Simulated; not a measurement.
MoPd (R-3m); total moment held at 0.4 μB.

```xyz
2
Lattice="1.3877 0.8012 4.6448 -1.3877 0.8012 4.6448 0.0000 -1.6023 4.6448" Properties=species:S:1:pos:R:3 pbc="T T T"
Mo    0.0000    0.0000    0.0000
Pd    0.0000    0.0000    6.9672
```

The geometry is a structure from the Materials Project, held fixed and not relaxed.

Functional, mesh and filling: PBE, 12×12×12 k mesh, Fermi–Dirac smearing of 0.05 eV. PAW means the program on its default frozen-core files. Site moments are integrated in spheres about the atoms. Start moments (μB): Mo1 0.2, Pd2 0.2.

Iteration by iteration:

```json
{"iteration": "1", "Harris–Foulkes energy less the last (meV)": "-4345.375", "density residual (eV)": "4.6e+01", "M (μB)": "0.4000", "∫|m| (μB)": "0.4000"}
{"iteration": "2", "Harris–Foulkes energy less the last (meV)": "-569.415", "density residual (eV)": "1.8e+00", "M (μB)": "0.4000", "∫|m| (μB)": "0.4000"}
{"iteration": "3", "Harris–Foulkes energy less the last (meV)": "-277.915", "density residual (eV)": "9.2e-01", "M (μB)": "0.4000", "∫|m| (μB)": "0.4000"}
{"iteration": "4", "Harris–Foulkes energy less the last (meV)": "-8.195", "density residual (eV)": "9.1e-02", "M (μB)": "0.4000", "∫|m| (μB)": "0.4001"}
{"iteration": "5", "Harris–Foulkes energy less the last (meV)": "-0.156", "density residual (eV)": "1.1e-03", "M (μB)": "0.4000", "∫|m| (μB)": "0.4001"}
{"iteration": "6", "Harris–Foulkes energy less the last (meV)": "-0.009", "density residual (eV)": "9.7e-05", "M (μB)": "0.4000", "∫|m| (μB)": "0.4001"}
{"iteration": "7", "Harris–Foulkes energy less the last (meV)": "-0.001", "density residual (eV)": "1.5e-05", "M (μB)": "0.4000", "∫|m| (μB)": "0.4001"}
{"iteration": "8", "Harris–Foulkes energy less the last (meV)": "0.000", "density residual (eV)": "4.1e-07", "M (μB)": "0.4000", "∫|m| (μB)": "0.4001"}
{"iteration": "9", "Harris–Foulkes energy less the last (meV)": "0.000", "density residual (eV)": "1.2e-08", "M (μB)": "0.4000", "∫|m| (μB)": "0.4001"}
{"iteration": "10", "Harris–Foulkes energy less the last (meV)": "0.000", "density residual (eV)": "2.0e-10", "M (μB)": "0.4000", "∫|m| (μB)": "0.4001"}
```

Site moments (μB): Mo1 0.23, Pd2 0.10. Cell moment 0.40 μB.

The runs typed with the search for lower states off end where their start leads. None of this fixes the real material's magnetic order: only patterns that fit the cell were computed, at zero temperature, with a functional that can overstate moments.

Run time: the run behind this (2 atoms in its input) took 16 s (wall time) on one thread of Arm Neoverse V1, with a peak memory of 0.44 GiB. Command: `dft run input.yaml --threads 1 --pin off --max-ram 3072MiB --backend cpu --events-out ev --progress --plain --runs-dir out`. The host was shared, and the program was a development build.
